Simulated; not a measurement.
Structure relaxation of CrGe

All numbers below come from DFT PBE, scalar-relativistic, plane waves, PAW.

The start is a database structure of CrGe, space group P2_13 (No. 198).

Input of the last, converged step (default PAW datasets):

```yaml
crystal:
  lattice:
    - [4.767543, 0.0, 0.0]
    - [0.0, 4.767543, 0.0]
    - [0.0, 0.0, 4.767543]
  atoms:
    - { symbol: Cr, position: [0.13713, 0.13713, 0.13713], spin: 1.02 }
    - { symbol: Cr, position: [0.36287, 0.86287, 0.63713], spin: 1.02 }
    - { symbol: Cr, position: [0.63713, 0.36287, 0.86287], spin: 1.02 }
    - { symbol: Cr, position: [0.86287, 0.63713, 0.36287], spin: 1.02 }
    - { symbol: Ge, position: [0.844875, 0.844875, 0.844875] }
    - { symbol: Ge, position: [0.655125, 0.155125, 0.344875] }
    - { symbol: Ge, position: [0.344875, 0.655125, 0.155125] }
    - { symbol: Ge, position: [0.155125, 0.344875, 0.655125] }
basis:
  ecutwfc: 420
kpoints:
  mp_grid: { grid: [8, 8, 8] }
hamiltonian:
  xc: pbe
scf:
  occupations: { method: gaussian, width: 0.1 }
output:
  forces: true
  stress: true
  eigenvalues: true
  populations: true
magnetization:
  spin_polarized: true
relax:
  adjacent_minimum: "off"
  f_tol: 0.01
  max_steps: 80
  cell: { stress_tol: 0.05 }
```

Launched as:

```bash
dft run input.yaml --threads 1 --pin off --max-ram 2560MiB --backend cpu --events-out ev --progress --plain --runs-dir out
```

Time: 3 min on 1 thread of Intel(R) Xeon(R) Platinum 8375C CPU @ 2.90GHz (Ice Lake), with other jobs on the host, peak memory 0.79 GiB.

End of the output:

```
--- Stress (GPa, compression-positive) ---
       -0.018353       0.000000       0.000000
        0.000000      -0.018353       0.000000
        0.000000       0.000000      -0.018353
  P = ⅓ Tr σ = -0.0184 GPa (-0.184 kbar)
  k-point 0 ↑: bands = ["-55.7885", "-55.7654", "-55.7654", "-55.7654", "-27.2149", "-27.2149", "-27.2149", "-27.1743", "-27.1743", "-27.1743", "-27.1348", "-27.1072", "-27.1072", "-27.0777", "-27.0777", "-27.0777", "-8.1797", "-8.1797", "-8.1797", "-8.1502", "-8.1502", "-8.1502", "-8.1339", "-8.1339", "-8.1339", "-8.1161", "-8.1159", "-8.1159", "-8.0940", "-8.0940", "-8.0940", "-8.0793", "-8.0793", "-8.0712", "-8.0712", "-8.0712", "3.4451", "7.9302", "7.9302", "7.9302", "11.7264", "11.7264", "11.7264", "12.9898", "12.9898", "12.9898", "13.5310", "13.9608", "13.9608", "14.2795", "14.2795", "14.2795", "14.8439", "14.8439", "14.8439", "16.3203", "16.3203", "16.3203", "16.4135", "16.4135", "17.1956", "17.1956", "17.1956", "18.5671", "18.5671", "18.5671", "19.8801", "19.8801", "20.3988", "20.3988"]
  k-point 1 ↑: bands = ["-55.7879", "-55.7681", "-55.7652", "-55.7636", "-27.2228", "-27.2162", "-27.2048", "-27.1848", "-27.1772", "-27.1606", "-27.1368", "-27.1066", "-27.1046", "-27.0796", "-27.0796", "-27.0769", "-8.1814", "-8.1791", "-8.1791", "-8.1513", "-8.1488", "-8.1479", "-8.1362", "-8.1351", "-8.1294", "-8.1189", "-8.1164", "-8.1127", "-8.0984", "-8.0959", "-8.0920", "-8.0832", "-8.0805", "-8.0778", "-8.0663", "-8.0638", "3.5467", "7.2988", "7.9894", "8.4162", "11.2787", "11.7955", "12.2260", "12.4054", "12.7592", "13.5357", "13.6239", "13.9429", "14.0562", "14.2664", "14.2972", "14.3263", "14.7307", "14.8070", "14.9877", "16.1698", "16.1712", "16.3828", "16.4215", "16.5272", "17.0622", "17.1640", "17.3963", "18.3109", "18.5155", "18.7398", "19.4346", "19.9522", "20.4927", "20.5016"]
  k-point 2 ↑: bands = ["-55.7859", "-55.7715", "-55.7646", "-55.7627", "-27.2275", "-27.2195", "-27.1975", "-27.1868", "-27.1838", "-27.1454", "-27.1425", "-27.1054", "-27.0983", "-27.0844", "-27.0824", "-27.0777", "-8.1827", "-8.1780", "-8.1777", "-8.1563", "-8.1473", "-8.1435", "-8.1380", "-8.1303", "-8.1260", "-8.1233", "-8.1177", "-8.1069", "-8.1041", "-8.1000", "-8.0917", "-8.0885", "-8.0839", "-8.0829", "-8.0593", "-8.0571", "3.8472", "6.5413", "8.1599", "8.7512", "10.9987", "11.9381", "11.9915", "12.3252", "12.7125", "13.3931", "13.9803", "14.0227", "14.2312", "14.2849", "14.3369", "14.3869", "14.6871", "14.7979", "15.0427", "15.8683", "16.0904", "16.2988", "16.4371", "16.6082", "16.9328", "17.0773", "17.8091", "18.1552", "18.4059", "18.8354", "18.8920", "20.1100", "20.6673", "20.7424"]
  k-point 44 ↓: bands = ["-54.7668", "-54.7668", "-54.7668", "-54.7668", "-26.2299", "-26.2299", "-26.2299", "-26.2299", "-26.1390", "-26.1390", "-26.1390", "-26.1390", "-26.1134", "-26.1134", "-26.1134", "-26.1134", "-8.1729", "-8.1729", "-8.1729", "-8.1729", "-8.1713", "-8.1713", "-8.1713", "-8.1713", "-8.1189", "-8.1189", "-8.1189", "-8.1189", "-8.1082", "-8.1082", "-8.1082", "-8.1082", "-8.0844", "-8.0844", "-8.0844", "-8.0844", "6.8739", "6.8739", "6.8739", "6.8739", "10.5457", "10.5457", "10.5457", "10.5457", "14.6746", "14.6746", "14.6746", "14.6746", "14.7394", "14.7394", "14.7394", "14.7394", "16.6324", "16.6324", "16.6324", "16.6324", "16.9828", "16.9828", "16.9828", "16.9828", "17.6964", "17.6964", "17.6964", "17.6964", "20.5632", "20.5632", "20.5632", "20.5632", "22.0295", "22.0295"]
--- Relaxed structure (2 steps of the walk, 2 accepted, 1 SCFs on fresh bases) ---
  F+E_penalty+E_count = -30690.77740253 eV   max|allowed force component| = 1.656e-3 eV/Å   (the final SCF, on the basis selected at the relaxed cell)
  cell:  # Å, volume = 108.4104 Å³
    - [4.768228, 0.000000, 0.000000]
    - [0.000000, 4.768228, 0.000000]
    - [0.000000, 0.000000, 4.768228]
  atoms:
    - { symbol: Cr, position: [0.136950, 0.136950, 0.136950] }
    - { symbol: Cr, position: [0.363050, 0.863050, 0.636950] }
    - { symbol: Cr, position: [0.636950, 0.363050, 0.863050] }
    - { symbol: Cr, position: [0.863050, 0.636950, 0.363050] }
    - { symbol: Ge, position: [0.844855, 0.844855, 0.844855] }
    - { symbol: Ge, position: [0.655145, 0.155145, 0.344855] }
    - { symbol: Ge, position: [0.344855, 0.655145, 0.155145] }
    - { symbol: Ge, position: [0.155145, 0.344855, 0.655145] }
--- Löwdin populations: 8 sites ---
  site symbol q [e]    m [muB]
     0     Cr     13.7638     1.0349
     1     Cr     13.7638     1.0349
     2     Cr     13.7638     1.0349
     3     Cr     13.7638     1.0349
     4     Ge     14.1307    -0.1082
     5     Ge     14.1307    -0.1082
     6     Ge     14.1307    -0.1082
     7     Ge     14.1307    -0.1082
  spilling = 0.003767 (of n_electrons = 112.000000)
```

Total energies depend on the potentials used, so only differences within one code and one set of settings carry meaning.

The result has space group P2_13 (No. 198). Around Cr lie 4 Ge at 2.41–2.50 Å, 3 Ge at 2.66 Å and 6 Cr at 2.92 Å; around Ge lie 4 Cr at 2.41–2.50 Å, 3 Cr at 2.66 Å and 6 Ge at 2.95 Å.

Against the elements it lies at 0.02 eV/atom. The zero of energy is the elements' standard structures at the same level; no fitted shifts are applied.

For metals, differences of a few meV/atom aren't resolved.

A structure relaxed within its symmetry needn't be a true minimum.